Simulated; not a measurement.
A run of the program:

Contents of input.yaml:

```yaml
crystal:
  lattice:
    - [-2.236154, 2.236154, 5.067373]
    - [2.236154, -2.236154, 5.067373]
    - [2.236154, 2.236154, -5.067373]
  atoms:
    - { symbol: Ir, position: [0.347716, 0.347716, 0.0], spin: 0.6 }
    - { symbol: Eu, position: [0.000351, 0.000351, 0.0], spin: 7.0 }
    - { symbol: Ge, position: [0.584381, 0.584381, 0.0] }
    - { symbol: Ge, position: [0.745076, 0.245076, 0.5] }
    - { symbol: Ge, position: [0.245076, 0.745076, 0.5] }
hamiltonian:
  xc: rpbe
  pseudopotentials: { kind: paw }
  dispersion: d3bj
magnetization:
  spin_polarized: true
kpoints:
  mp_grid: { grid: [8, 8, 8] }
scf:
  occupations: { method: fermi_dirac, width: 0.05 }
output:
  forces: true
  stress: true
relax:
  f_tol: 0.01
  max_steps: 40
  cell: { stress_tol: 0.05 }
```

Potentials or basis: built-in PAW.

Run with:

```console
$ dft run input.yaml --threads 2 --pin off --max-ram 5632MiB --backend cpu --events-out ev --progress --plain --runs-dir out
```

Hardware: 2 threads of Intel(R) Xeon(R) Platinum 8175M CPU @ 2.50GHz (Skylake/Cascade Lake), on a shared host.

Question: How long does it take, and how much memory?

Answer: Run time: 4.9 min on 2 threads of Intel(R) Xeon(R) Platinum 8175M CPU @ 2.50GHz (Skylake/Cascade Lake) (shared host), peak memory 0.82 GiB. Counts: scf iterations 88, plane waves 1629, k points 59, bands 51, ion steps 8.
